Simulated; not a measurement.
**AgPt₃ under compression and expansion**

```yaml
crystal:
  lattice:
    - [3.90000, 0.00000, 0.00000]
    - [0.00000, 3.90000, 0.00000]
    - [0.00000, 0.00000, 3.90000]
  atoms:
    - { symbol: Ag, position: [0.00000, 0.00000, 0.00000] }
    - { symbol: Pt, position: [0.00000, 0.50000, 0.50000] }
    - { symbol: Pt, position: [0.50000, 0.00000, 0.50000] }
    - { symbol: Pt, position: [0.50000, 0.50000, 0.00000] }
```

The geometry is COD entry 1509516, unchecked; take it as a test cell. It is an old determination, and later ones may differ.

Spin polarisation is left out, and whether a magnetic state lies lower isn't shown here.

No spin–orbit coupling, which matters for the heavy atoms here.

Theory: DFT, PBE, all-electron LAPW, scalar-relativistic.

For LAPW: a Γ-centred 9×9×9 k mesh, Fermi–Dirac smearing of 0.08 eV, basis error target 0.5 meV/atom, no spin polarisation.

The cell above is scaled evenly, with fractional coordinates and shape held.

```json
{"V/V(cell)": "0.9600", "V (Å³/atom)": "14.237", "P, LAPW (GPa)": "?"}
{"V/V(cell)": "0.9800", "V (Å³/atom)": "14.533", "P, LAPW (GPa)": "25.18"}
{"V/V(cell)": "1.0000", "V (Å³/atom)": "14.830", "P, LAPW (GPa)": "18.78"}
{"V/V(cell)": "1.0200", "V (Å³/atom)": "15.126", "P, LAPW (GPa)": "13.10"}
{"V/V(cell)": "1.0400", "V (Å³/atom)": "15.423", "P, LAPW (GPa)": "?"}
```

What belongs in the row "0.9600", column "P, LAPW (GPa)"?

32.40.

Give the missing entry: row "1.0400", column "P, LAPW (GPa)".

8.06.

Run times: 5 timed runs behind this (inputs of 4 atoms) needed 69 s to 3.3 min of wall time each (median 3.1 min), on one thread of Intel Xeon at 2.5 GHz (Skylake/Cascade Lake), where recorded. Launch command of the longest: `dft run input.yaml --threads 1 --pin off --max-ram 4096MiB --backend cpu --events-out ev --progress --plain --runs-dir out`. Some hosts were shared with other jobs. The program was a development build.
